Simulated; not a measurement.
# Li3VS4: the band gap up the ladder of functionals

The task here is to estimate one member of a computed series from the others.

The runs shown are made with an electronic-structure code. PAW datasets, plane waves. (Simulation; spin polarisation is off.)

## Starting point

The cell was relaxed beforehand with r2SCAN.

The symmetry is P-43m (No. 215, cubic); a = 5.933 Å in the conventional setting, 26.11 Å³ an atom. Around Li lie 4 S at 2.46 Å; around V lie 4 S at 2.15 Å; around S lie 1 V at 2.15 Å and 3 Li at 2.46 Å.

As a file:

Space group P-43m (No. 215). a = 5.933 Å, b = 5.933 Å, c = 5.933 Å, α = 90.00°, β = 90.00°, γ = 90.00°
| atom | site | symmetry | x | y | z |
| --- | --- | --- | --- | --- | --- |
| Li | 3d | -42.m | 0.0000 | 0.0000 | 0.5000 |
| V | 1a | -43m | 0.0000 | 0.0000 | 0.0000 |
| S | 4e | .3m | 0.2089 | 0.2089 | 0.2089 |

The first run:

Contents of input.yaml:

```yaml
crystal:
  lattice:
    - [5.9334149381, 0.0, 0.0]
    - [0.0, 5.9334149381, 0.0]
    - [0.0, 0.0, 5.9334149381]
  atoms:
    - { symbol: Li, position: [0.0, 0.0, 0.5] }
    - { symbol: Li, position: [0.0, 0.5, 0.0] }
    - { symbol: Li, position: [0.5, 0.0, 0.0] }
    - { symbol: V, position: [0.0, 0.0, 0.0] }
    - { symbol: S, position: [0.208910633, 0.208910633, 0.208910633] }
    - { symbol: S, position: [0.208910633, 0.791089367, 0.791089367] }
    - { symbol: S, position: [0.791089367, 0.208910633, 0.791089367] }
    - { symbol: S, position: [0.791089367, 0.791089367, 0.208910633] }
kpoints:
  mp_grid: { grid: [4, 4, 4] }
  band_path:
    path:
      - [[0.0, 0.0, 0.0], [1.285439862649e-51, 0.5, 1.893444409233e-35], [0.5, 0.5, -1.325411086463e-34], [0.0, 0.0, 0.0], [0.5, 0.5, 0.5], [1.285439862649e-51, 0.5, 1.893444409233e-35]]
      - [[0.5, 0.5, 0.5], [0.5, 0.5, -1.325411086463e-34]]
    npoints: 10
hamiltonian:
  xc: pbe
scf:
  occupations: { method: fermi_dirac, width: 0.02 }
  n_extra_bands: 6
output:
  forces: true
  stress: true
  eigenvalues: true
```

The run is started by

```bash
$ dft run input.yaml --threads 4 --pin off --max-ram 5529MiB --backend cpu --events-out ev --progress --plain --runs-dir out
```

Steps of the session up to this table: Band structure with PBE; Single point with r2SCAN; HSE06; Single point with PBE0.

One table of the session follows, with a row left open; its other results are not shown here.

```
 level  gap (eV)
   PBE      1.93
r2SCAN         ?
 HSE06      3.00
  PBE0      3.74
```

Q: Estimate the row for r2SCAN from the others.

As computed: gap (eV): 2.18. In the column «gap (eV)» it lies between PBE (1.93) and HSE06 (3.00).

In words: PBE gives the least gap, 1.93 eV, and PBE0 the largest, 3.74 eV. Against HSE06, PBE is short by 1.07 eV, at 64 % of it, and r2SCAN 73 %. PBE0 lies 0.74 eV above HSE06, which differs from it by screening the long-range exchange.

Limits of these values: Warnings in the runs' records: stress scf threshold loose, stress exchange threshold loose.

Wall-clock times with 8 atoms in the input: r2SCAN single point, 2.7 s; PBE band structure, 2.7 s; HSE06 single point, 59 s; PBE0 single point, 61 s. They ran on 4 threads of Intel Xeon 6975P-C (Granite Rapids). The times give a sense of scale, and aren't a controlled comparison. The hosts were shared, so the times are rough. The program was a development build.
